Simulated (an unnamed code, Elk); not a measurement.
## unnamed-code LAPW against Elk on SrTiO3

```
CELL_PARAMETERS angstrom
3.90500 0.00000 0.00000
0.00000 3.90500 0.00000
0.00000 0.00000 3.90500
ATOMIC_POSITIONS crystal
Sr 0.00000 0.00000 0.00000
Ti 0.50000 0.50000 0.50000
O 0.00000 0.50000 0.50000
O 0.50000 0.00000 0.50000
O 0.50000 0.50000 0.00000
```

Atom numbers follow the list: Sr1, Ti2, O3, O4, O5.

The cell is COD entry 7212245, as deposited and not checked against the literature; nothing was relaxed.

All numbers are computed: DFT, PBE, all-electron LAPW, scalar-relativistic (unnamed code); DFT, PBE, all-electron APW+lo, Dirac cores, scalar-relativistic bands (Elk 11.2.3 with local patches).

For LAPW: a Γ-centred 7×7×7 k mesh, Fermi–Dirac smearing of 0.05 eV, basis error target 1 meV/atom, no spin polarisation. Elk uses a Γ-centred 6×6×6 k mesh, Fermi–Dirac smearing of 0.0544 eV, R·Kmax = 8 on the mean sphere radius, lmax = 10; local orbitals for empty d or f shells were added to the species files.

Levels are in eV from the valence-band top of each run, named by the unnamed code's filling and matched by band index.

```csv
quantity,unnamed code,Elk,difference
band gap (eV),1.881,1.876,-0.005
"lowest empty level at R (0.500, 0.500, 0.500)",4.490,4.486,-0.004
"third level below zero at M (0.500, 0.500, 0.000)",-1.561,-1.563,-0.002
"highest filled level at M (0.500, 0.500, 0.000)",-0.086,-0.087,-0.001
"lowest empty level at M (0.500, 0.500, 0.000)",3.814,3.809,-0.005
"third empty level at M (0.500, 0.500, 0.000)",4.272,4.269,-0.003
"third level below zero at X (0.000, 0.500, 0.000)",-1.974,-1.974,0.000
"highest filled level at X (0.000, 0.500, 0.000)",-0.722,-0.730,-0.008
"lowest empty level at X (0.000, 0.500, 0.000)",2.047,2.041,-0.006
"third empty level at X (0.000, 0.500, 0.000)",3.805,3.801,-0.004
Vzz at O3 (10²¹ V/m²; the unnamed code by crystal-made datasets),1.219,1.370,+0.151
```

Question: How closely do the listed levels (all under 8 eV) agree, and where least?

Answer: On average within 4 meV; the largest difference is 8 meV, for the highest filled level at X (0.000, 0.500, 0.000). Mesh, smearing or basis can differ between the runs, so the differences give a measure of numerical error and don't rank the programs.

Wall time of the runs with 5 atoms in the input: unnamed code (2 runs), 21 to 46 s each. They ran on 2 threads of Arm Neoverse V1. Each time covers all that its run computed. The hosts were shared, so the times are rough. The unnamed code was a development build.
